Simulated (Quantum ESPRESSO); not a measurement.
# AlP (F-43m) in Quantum ESPRESSO: reference runs

How does AlP come out in PBE? The cell is run as given and disturbed, and energy against volume gives the equilibrium volume and stiffness.

All numbers are computed with Quantum ESPRESSO 7.5; they aren't measurements. Logs are shortened: lines on timing, memory, paths and dates and some standing lists are left out, and cuts for length are marked.

**Experimental background.**

From a printed reference work, data compilation, for a bulk crystal of AlP at 4.2 K: band gap 2.505 eV (indirect).

The results are compared with them further down.

### 1 The crystal as given

It takes space group F-43m (No. 216, cubic). The conventional cell has a = 5.451 Å, b = 5.451 Å, c = 5.451 Å, α = 90.00°, β = 90.00°, γ = 90.00°. P (site symmetry -43m) has 4 Al at 2.36 Å as nearest neighbours. Al (site symmetry -43m) has 4 P at 2.36 Å as nearest neighbours.

### 2 Single point, PBE

Contents of pw.in:

```
&CONTROL
  calculation = 'scf'
  prefix = 'pwscf'
  outdir = './tmp'
  pseudo_dir = './pseudo'
  tprnfor = .true.
  tstress = .true.
  disk_io = 'nowf'
/
&SYSTEM
  ibrav = 0
  nat = 2
  ntyp = 2
  ecutwfc = 55
  ecutrho = 440
  nbnd = 9
  occupations = 'smearing'
  smearing = 'fd'
  degauss = 0.00367493
/
&ELECTRONS
  conv_thr = 4d-10
  electron_maxstep = 120
  mixing_beta = 0.5
/
ATOMIC_SPECIES
P     30.9738 P.pbe-n-rrkjus_psl.1.0.0.UPF
Al    26.9815 Al.pbe-n-kjpaw_psl.1.0.0.UPF
CELL_PARAMETERS angstrom
   0.0000000000    2.7255000000    2.7255000000
   2.7255000000    0.0000000000    2.7255000000
   2.7255000000    2.7255000000    0.0000000000
ATOMIC_POSITIONS crystal
P      0.7500000000    0.7500000000    0.7500000000
Al     0.0000000000    0.0000000000    0.0000000000
K_POINTS automatic
8 8 8 0 0 0
```

Potentials or basis: SSSP 1.3 efficiency PBE.

Launch:

```sh
$ OMP_NUM_THREADS=1 pw.x -in pw.in > pw.out
```

pw.out:

```text
This program is part of the open-source Quantum ESPRESSO suite
     for quantum simulation of materials; please cite
         "P. Giannozzi et al., J. Phys.:Condens. Matter 21 395502 (2009);
         "P. Giannozzi et al., J. Phys.:Condens. Matter 29 465901 (2017);
         "P. Giannozzi et al., J. Chem. Phys. 152 154105 (2020);
     in publications or presentations arising from this work. More details at

     file Al.pbe-n-kjpaw_psl.1.0.0.UPF: wavefunction(s)  3S 3P renormalized
     Message from routine setup:
     using ibrav=0 with symmetry is DISCOURAGED, use correct ibrav instead

     Subspace diagonalization in iterative solution of the eigenvalue problem:
     a serial algorithm will be used

     G-vector sticks info
     --------------------
     sticks:   dense  smooth     PW     G-vecs:    dense   smooth      PW
     Sum        1615     805    253                42615    15065    2637

     Using Slab Decomposition

     bravais-lattice index     =            0
     lattice parameter (alat)  =       7.2838  a.u.
     unit-cell volume          =     273.2531 (a.u.)^3
     number of atoms/cell      =            2
     number of atomic types    =            2
     number of electrons       =         8.00
     number of Kohn-Sham states=            9
     kinetic-energy cutoff     =      55.0000  Ry
     charge density cutoff     =     440.0000  Ry
     scf convergence threshold =      4.0E-10
     mixing beta               =       0.5000
     number of iterations used =            8  plain     mixing
     Exchange-correlation= SLA  PW   PBX  PBC
                           (   1   4   3   4   0   0   0)

     celldm(1)=   7.283834  celldm(2)=   0.000000  celldm(3)=   0.000000
     celldm(4)=   0.000000  celldm(5)=   0.000000  celldm(6)=   0.000000

     crystal axes: (cart. coord. in units of alat)
               a(1) = (   0.000000   0.707107   0.707107 )
               a(2) = (   0.707107   0.000000   0.707107 )
               a(3) = (   0.707107   0.707107   0.000000 )

     reciprocal axes: (cart. coord. in units 2 pi/alat)
               b(1) = ( -0.707107  0.707107  0.707107 )
               b(2) = (  0.707107 -0.707107  0.707107 )
               b(3) = (  0.707107  0.707107 -0.707107 )

     PseudoPot. # 1 for P  read from file:
     P.pbe-n-rrkjus_psl.1.0.0.UPF
     Pseudo is Ultrasoft + core correction, Zval =  5.0
     Generated using "atomic" code by A. Dal Corso  v.5.1
     Using radial grid of 1147 points,  6 beta functions with:
                l(1) =   0
                l(2) =   0
                l(3) =   1
                l(4) =   1
                l(5) =   2
                l(6) =   2
     Q(r) pseudized with 0 coefficients

     PseudoPot. # 2 for Al read from file:
     Al.pbe-n-kjpaw_psl.1.0.0.UPF
     Pseudo is Projector augmented-wave + core cor, Zval =  3.0
     Generated using "atomic" code by A. Dal Corso  v.5.1
     Shape of augmentation charge: PSQ
     Using radial grid of 1135 points,  6 beta functions with:
                l(1) =   0
                l(2) =   0
                l(3) =   1
                l(4) =   1
                l(5) =   2
                l(6) =   2
     Q(r) pseudized with 0 coefficients

     atomic species   valence    mass     pseudopotential
     P                 5.00    30.97380     P ( 1.00)
     Al                3.00    26.98150     Al( 1.00)

     24 Sym. Ops. (no inversion) found

   Cartesian axes

     site n.     atom                  positions (alat units)
         1        P      tau(   1) = (   1.0606602   1.0606602   1.0606602  )
         2        Al     tau(   2) = (   0.0000000   0.0000000   0.0000000  )

     number of k points=    29  Fermi-Dirac smearing, width (Ry)=  0.0037
                       cart. coord. in units 2pi/alat
        k(    1) = (   0.0000000   0.0000000   0.0000000), wk =   0.0039062
        k(    2) = (   0.0883883   0.0883883  -0.0883883), wk =   0.0312500
        k(    3) = (   0.1767767   0.1767767  -0.1767767), wk =   0.0312500
        k(    4) = (   0.2651650   0.2651650  -0.2651650), wk =   0.0312500
        k(    5) = (  -0.3535534  -0.3535534   0.3535534), wk =   0.0156250
        k(    6) = (   0.1767767   0.0000000   0.0000000), wk =   0.0234375
        k(    7) = (   0.2651650   0.0883883  -0.0883883), wk =   0.0937500
        k(    8) = (   0.3535534   0.1767767  -0.1767767), wk =   0.0937500
        k(    9) = (  -0.2651650  -0.4419417   0.4419417), wk =   0.0937500
        k(   10) = (  -0.1767767  -0.3535534   0.3535534), wk =   0.0937500
        k(   11) = (  -0.0883883  -0.2651650   0.2651650), wk =   0.0937500
        k(   12) = (   0.0000000  -0.1767767   0.1767767), wk =   0.0468750
        k(   13) = (   0.3535534   0.0000000   0.0000000), wk =   0.0234375
        k(   14) = (   0.4419417   0.0883883  -0.0883883), wk =   0.0937500
        k(   15) = (  -0.1767767  -0.5303301   0.5303301), wk =   0.0937500
        k(   16) = (  -0.0883883  -0.4419417   0.4419417), wk =   0.0937500
        k(   17) = (   0.0000000  -0.3535534   0.3535534), wk =   0.0468750
        k(   18) = (   0.5303301   0.0000000   0.0000000), wk =   0.0234375
        k(   19) = (  -0.0883883  -0.6187184   0.6187184), wk =   0.0937500
        k(   20) = (   0.0000000  -0.5303301   0.5303301), wk =   0.0468750
        k(   21) = (  -0.7071068   0.0000000   0.0000000), wk =   0.0117188
        k(   22) = (   0.3535534   0.1767767   0.0000000), wk =   0.0937500
        k(   23) = (  -0.2651650  -0.4419417   0.6187184), wk =   0.1875000
        k(   24) = (  -0.1767767  -0.3535534   0.5303301), wk =   0.0937500
        k(   25) = (  -0.1767767  -0.5303301   0.7071068), wk =   0.0937500
        k(   26) = (  -0.0883883  -0.4419417   0.6187184), wk =   0.1875000
        k(   27) = (   0.0000000  -0.3535534   0.5303301), wk =   0.0937500
        k(   28) = (  -0.7071068   0.1767767   0.0000000), wk =   0.0468750
        k(   29) = (  -0.7071068   0.3535534   0.0000000), wk =   0.0234375

     Dense  grid:    42615 G-vectors     FFT dimensions: (  50,  50,  50)

     Smooth grid:    15065 G-vectors     FFT dimensions: (  36,  36,  36)

     Initial potential from superposition of free atoms

     starting charge       7.9975, renormalised to       8.0000
     Starting wfcs are    8 randomized atomic wfcs +    1 random wfcs
     Checking if some PAW data can be deallocated...

     Self-consistent Calculation

     iteration #  1     ecut=    55.00 Ry     beta= 0.50
     Davidson diagonalization with overlap
     ethr =  1.00E-02,  avg # of iterations =  6.3

     total energy              =     -53.62625130 Ry
     estimated scf accuracy    <       0.09197823 Ry

     iteration #  2     ecut=    55.00 Ry     beta= 0.50
     Davidson diagonalization with overlap
     ethr =  1.15E-03,  avg # of iterations =  1.5

     total energy              =     -53.63893545 Ry
     estimated scf accuracy    <       0.00723072 Ry

     iteration #  3     ecut=    55.00 Ry     beta= 0.50
     Davidson diagonalization with overlap
     ethr =  9.04E-05,  avg # of iterations =  4.1

     total energy              =     -53.63926433 Ry
     estimated scf accuracy    <       0.00135300 Ry

     iteration #  4     ecut=    55.00 Ry     beta= 0.50
     Davidson diagonalization with overlap
     ethr =  1.69E-05,  avg # of iterations =  3.4

     total energy              =     -53.63933310 Ry
     estimated scf accuracy    <       0.00001536 Ry

     iteration #  5     ecut=    55.00 Ry     beta= 0.50
     Davidson diagonalization with overlap
     ethr =  1.92E-07,  avg # of iterations =  3.4

     total energy              =     -53.63933704 Ry
     estimated scf accuracy    <       0.00000457 Ry

     iteration #  6     ecut=    55.00 Ry     beta= 0.50
     Davidson diagonalization with overlap
     ethr =  5.72E-08,  avg # of iterations =  1.1

     total energy              =     -53.63933762 Ry
     estimated scf accuracy    <       0.00000010 Ry

     iteration #  7     ecut=    55.00 Ry     beta= 0.50
     Davidson diagonalization with overlap
     ethr =  1.25E-09,  avg # of iterations =  2.7

     total energy              =     -53.63933764 Ry
     estimated scf accuracy    <       0.00000009 Ry

     iteration #  8     ecut=    55.00 Ry     beta= 0.50
     Davidson diagonalization with overlap
     ethr =  1.07E-09,  avg # of iterations =  1.1

     total energy              =     -53.63933766 Ry
     estimated scf accuracy    <          9.5E-10 Ry

     iteration #  9     ecut=    55.00 Ry     beta= 0.50
     Davidson diagonalization with overlap
     ethr =  1.18E-11,  avg # of iterations =  3.7

     total energy              =     -53.63933766 Ry
     estimated scf accuracy    <          7.2E-10 Ry

     iteration # 10     ecut=    55.00 Ry     beta= 0.50
     Davidson diagonalization with overlap
     ethr =  9.05E-12,  avg # of iterations =  1.9

     End of self-consistent calculation

          k = 0.0000 0.0000 0.0000 (  1893 PWs)   bands (ev):

    -6.4747   5.0597   5.0597   5.0597   8.4051   9.6279   9.6279   9.6279
    13.8783

          k = 0.0884 0.0884-0.0884 (  1880 PWs)   bands (ev):

    -6.3013   3.8352   4.9109   4.9109   8.8016   9.9123   9.9123  10.1736
    13.3949

          k = 0.1768 0.1768-0.1768 (  1889 PWs)   bands (ev):

    -5.8129   1.8773   4.6154   4.6154   8.4085  10.2161  10.2161  12.0283
    13.3793

          k = 0.2652 0.2652-0.2652 (  1886 PWs)   bands (ev):

    -5.1558   0.2263   4.3792   4.3792   8.0302  10.0229  10.0229  13.2559
    14.7749

          k =-0.3536-0.3536 0.3536 (  1892 PWs)   bands (ev):

    -4.7826  -0.4907   4.2936   4.2936   7.8942   9.8787   9.8787  13.3546
    16.9509

          k = 0.1768 0.0000 0.0000 (  1884 PWs)   bands (ev):

    -6.2431   3.9503   4.5851   4.5851   9.0147   9.4960  10.4182  10.4182
    12.4918

          k = 0.2652 0.0884-0.0884 (  1894 PWs)   bands (ev):

    -5.8573   2.4395   4.2153   4.2864   8.7987   9.8691  10.8458  11.0100
    12.9339

          k = 0.3536 0.1768-0.1768 (  1887 PWs)   bands (ev):

    -5.2401   0.7695   3.8423   4.0057   8.5799   9.9659  10.9049  11.5217
    14.6496

          k =-0.2652-0.4419 0.4419 (  1880 PWs)   bands (ev):

    -4.7147  -0.2781   3.4705   4.0235   8.4861   9.7641  10.5343  13.1772
    15.1035

          k =-0.1768-0.3536 0.3536 (  1881 PWs)   bands (ev):

    -4.8461  -0.0357   3.3194   4.2534   8.6539   9.8682  10.3690  13.3211
    14.3206

          k =-0.0884-0.2652 0.2652 (  1888 PWs)   bands (ev):

    -5.4630   1.2917   3.4677   4.6113   9.0229  10.1946  10.3757  11.8697
    12.6711

          k = 0.0000-0.1768 0.1768 (  1895 PWs)   bands (ev):

    -6.0214   2.8709   4.0459   4.9151   9.3385   9.7922  10.0621  11.1144
    12.4876

          k = 0.3536 0.0000 0.0000 (  1876 PWs)   bands (ev):

    -5.5852   2.1679   3.7647   3.7647   7.9271   9.1519  12.1584  12.1584
    13.0890

          k = 0.4419 0.0884-0.0884 (  1894 PWs)   bands (ev):

    -5.0624   1.0796   3.1580   3.5007   7.8190   9.0533  12.1461  12.5716
    15.1853

          k =-0.1768-0.5303 0.5303 (  1881 PWs)   bands (ev):

    -4.5175   0.1447   2.3857   3.5042   7.8538  10.3784  11.9823  12.1919
    15.9255

          k =-0.0884-0.4419 0.4419 (  1876 PWs)   bands (ev):

    -4.4315   0.0404   1.9516   3.7707   8.1883  11.2327  11.7827  12.7461
    14.2505

          k = 0.0000-0.3536 0.3536 (  1883 PWs)   bands (ev):

    -4.9053   0.7063   2.2177   4.2149   8.8397  11.1731  11.2762  11.6957
    12.6869

          k = 0.5303 0.0000 0.0000 (  1872 PWs)   bands (ev):

    -4.6709   0.5377   3.1605   3.1605   7.0111   7.9257  14.2549  14.2549
    15.5816

          k =-0.0884-0.6187 0.6187 (  1875 PWs)   bands (ev):

    -4.2537   0.0062   2.4595   3.0950   7.1063   8.3485  14.3616  14.3993
    16.4232

          k = 0.0000-0.5303 0.5303 (  1878 PWs)   bands (ev):

    -4.1451   0.0222   1.6204   3.3188   7.4922  10.1835  13.5414  13.8227
    14.4649

          k =-0.7071 0.0000 0.0000 (  1868 PWs)   bands (ev):

    -4.1142  -0.2647   2.9465   2.9465   6.6300   7.5283  16.1721  16.1721
    17.1784

          k = 0.3536 0.1768 0.0000 (  1895 PWs)   bands (ev):

    -5.3994   1.5554   3.1548   4.1424   8.9223   9.9118  10.5132  11.8888
    13.4256

          k =-0.2652-0.4419 0.6187 (  1884 PWs)   bands (ev):

    -4.7973   0.4366   2.5881   3.7568   9.0211   9.8697  11.1141  12.1836
    14.5586

          k =-0.1768-0.3536 0.5303 (  1868 PWs)   bands (ev):

    -4.4670  -0.1280   2.4540   3.5681   9.0170   9.6042  11.9653  12.7798
    14.0811

          k =-0.1768-0.5303 0.7071 (  1876 PWs)   bands (ev):

    -4.5653   0.4449   2.5438   3.0597   8.0601   8.9774  11.9478  14.1985
    15.2797

          k =-0.0884-0.4419 0.6187 (  1872 PWs)   bands (ev):

    -4.2051   0.0949   1.8574   2.8910   8.4534  10.3213  11.5809  13.4602
    14.6526

          k = 0.0000-0.3536 0.5303 (  1883 PWs)   bands (ev):

    -4.3304   0.2307   1.7029   3.2181   8.9168  10.7028  11.3169  13.0322
    14.1804

          k =-0.7071 0.1768 0.0000 (  1872 PWs)   bands (ev):

    -4.0894  -0.0977   2.3959   2.5436   7.7128   8.6538  13.7362  14.1038
    16.3245

          k =-0.7071 0.3536 0.0000 (  1888 PWs)   bands (ev):

    -4.0640   0.1296   1.8693   2.2303   9.3855  11.0230  11.2076  11.4581
    16.3855

     the Fermi energy is     5.8544 ev

!    total energy              =     -53.63933766 Ry
     estimated scf accuracy    <          2.9E-10 Ry
     smearing contrib. (-TS)   =      -0.00000000 Ry
     internal energy E=F+TS    =     -53.63933766 Ry

     The total energy is F=E-TS. E is the sum of the following terms:
     one-electron contribution =       3.66646458 Ry
     hartree contribution      =       1.83984572 Ry
     xc contribution           =      -6.99407814 Ry
     ewald contribution        =     -17.46871052 Ry
     one-center paw contrib.   =     -34.68285929 Ry

     convergence has been achieved in  10 iterations

     Forces acting on atoms (cartesian axes, Ry/au):

     atom    1 type  1   force =     0.00000000   -0.00000000    0.00000000
     atom    2 type  2   force =     0.00000000    0.00000000    0.00000000

     Total force =     0.000000     Total SCF correction =     0.000000

     Computing stress (Cartesian axis) and pressure

          total   stress  (Ry/bohr**3)                   (kbar)     P=       27.61
   0.00018771  -0.00000000  -0.00000000           27.61       -0.00       -0.00
  -0.00000000   0.00018771   0.00000000           -0.00       27.61        0.00
  -0.00000000  -0.00000000   0.00018771           -0.00       -0.00       27.61

=------------------------------------------------------------------------------=
   JOB DONE.
=------------------------------------------------------------------------------=
```

Wall time 15 s (1 thread of Intel Xeon 6975P-C (Granite Rapids), shared host); peak memory 0.21 GiB.

Results:

| Property | Result |
| --- | --- |
| Free energy | -729.8004 eV |
| Pressure | 2.8 GPa |
| Band gap on the k mesh | 1.57 eV, indirect (least direct gap 3.35 eV) |

Levels at points of the mesh, in eV from the valence-band top:
| k point | band 1 | band 2 | band 3 | band 4 | band 5 | band 6 | band 7 | band 8 | band 9 |
| --- | --- | --- | --- | --- | --- | --- | --- | --- | --- |
| (0.00, 0.00, 0.00) | -11.53 | 0.00 | 0.00 | 0.00 | 3.35 | 4.57 | 4.57 | 4.57 | 8.82 |
| (0.00, 0.00, -0.50) | -9.84 | -5.55 | -0.77 | -0.77 | 2.83 | 4.82 | 4.82 | 8.29 | 11.89 |
| (0.00, -0.50, -0.50) | -9.17 | -5.32 | -2.11 | -2.11 | 1.57 | 2.47 | 11.11 | 11.11 | 12.12 |

### 3 Single point, PBE (atoms moved at random, drawn with an rms of 0.05 Å)

pw.in: that of step 2 with these lines changed.

```diff
@@ -33,4 +33,4 @@
 ATOMIC_POSITIONS crystal
-P      0.7500000000    0.7500000000    0.7500000000
-Al     0.0000000000    0.0000000000    0.0000000000
+P      0.7675500000    0.7486220000    0.7309210000
+Al     0.0038790000   -0.0087620000   -0.0015100000
 K_POINTS automatic
```

Potentials or basis: SSSP 1.3 efficiency PBE.

Launch:

```sh
$ OMP_NUM_THREADS=1 pw.x -in pw.in > pw.out
```

pw.out:

```text
This program is part of the open-source Quantum ESPRESSO suite
     for quantum simulation of materials; please cite
         "P. Giannozzi et al., J. Phys.:Condens. Matter 21 395502 (2009);
         "P. Giannozzi et al., J. Phys.:Condens. Matter 29 465901 (2017);
         "P. Giannozzi et al., J. Chem. Phys. 152 154105 (2020);
     in publications or presentations arising from this work. More details at

     file Al.pbe-n-kjpaw_psl.1.0.0.UPF: wavefunction(s)  3S 3P renormalized

     Subspace diagonalization in iterative solution of the eigenvalue problem:
     a serial algorithm will be used

     G-vector sticks info
     --------------------
     sticks:   dense  smooth     PW     G-vecs:    dense   smooth      PW
     Sum        1615     805    253                42615    15065    2637

     Using Slab Decomposition

     bravais-lattice index     =            0
     lattice parameter (alat)  =       7.2838  a.u.
[... 117 lines left out ...]
     iteration #  6     ecut=    55.00 Ry     beta= 0.50
     Davidson diagonalization with overlap
     ethr =  5.44E-08,  avg # of iterations =  1.1
[... 25 lines left out ...]
     iteration # 10     ecut=    55.00 Ry     beta= 0.50
     Davidson diagonalization with overlap
     ethr =  6.88E-12,  avg # of iterations =  2.0

     End of self-consistent calculation

     Number of k-points >= 100: set verbosity='high' to print the bands.

     the Fermi energy is     5.9016 ev

!    total energy              =     -53.63769271 Ry
     estimated scf accuracy    <          9.5E-11 Ry
     smearing contrib. (-TS)   =      -0.00000000 Ry
     internal energy E=F+TS    =     -53.63769271 Ry

     The total energy is F=E-TS. E is the sum of the following terms:
     one-electron contribution =       3.66401812 Ry
     hartree contribution      =       1.84103837 Ry
     xc contribution           =      -6.99452025 Ry
     ewald contribution        =     -17.46518835 Ry
     one-center paw contrib.   =     -34.68304060 Ry

     convergence has been achieved in  10 iterations

     Forces acting on atoms (cartesian axes, Ry/au):

     atom    1 type  1   force =     0.01211483    0.00635202   -0.02367661
     atom    2 type  2   force =    -0.01211483   -0.00635202    0.02367661

     Total force =     0.038670     Total SCF correction =     0.000000

     Computing stress (Cartesian axis) and pressure

          total   stress  (Ry/bohr**3)                   (kbar)     P=       29.16
   0.00020060   0.00014108  -0.00003529           29.51       20.75       -5.19
   0.00014108   0.00020318  -0.00007120           20.75       29.89      -10.47
  -0.00003529  -0.00007120   0.00019080           -5.19      -10.47       28.07

=------------------------------------------------------------------------------=
   JOB DONE.
=------------------------------------------------------------------------------=
```

It took 49 s on 1 thread of Intel Xeon 6975P-C (Granite Rapids), shared host; peak memory 0.26 GiB.

Results:

| Property | Result |
| --- | --- |
| Free energy | -729.7780 eV |
| Pressure | 2.9 GPa |
| Largest force | 0.703 eV/Å |
| Band gap on the k mesh | 1.39 eV, indirect (least direct gap 3.18 eV) |

Forces on the atoms (eV/Å):
```
P    0.311  0.163 -0.609
Al  -0.311 -0.163  0.609
```

Levels at points of the mesh, in eV from the valence-band top:
```tsv
k point	band 2	band 3	band 4	band 5	band 6	band 7
(0.00, 0.00, 0.00)	-0.36	-0.14	0.00	3.18	4.35	4.39
(0.00, 0.00, -0.50)	-5.85	-0.95	-0.81	2.71	4.64	4.81
(0.00, -0.50, -0.50)	-5.49	-2.31	-2.23	1.40	2.31	10.94
(0.50, 0.50, 0.50)	-5.74	-1.05	-0.78	2.67	4.50	4.84
(-0.50, 0.00, 0.00)	-5.61	-1.08	-0.86	2.64	4.48	4.73
(0.00, -0.50, 0.00)	-5.65	-1.08	-0.81	2.65	4.47	4.78
(-0.50, 0.00, -0.50)	-5.49	-2.28	-2.26	1.40	2.30	10.95
(-0.50, -0.50, 0.00)	-5.48	-2.36	-2.19	1.39	2.32	10.92
```

(Part 1 of 2 ends here.)
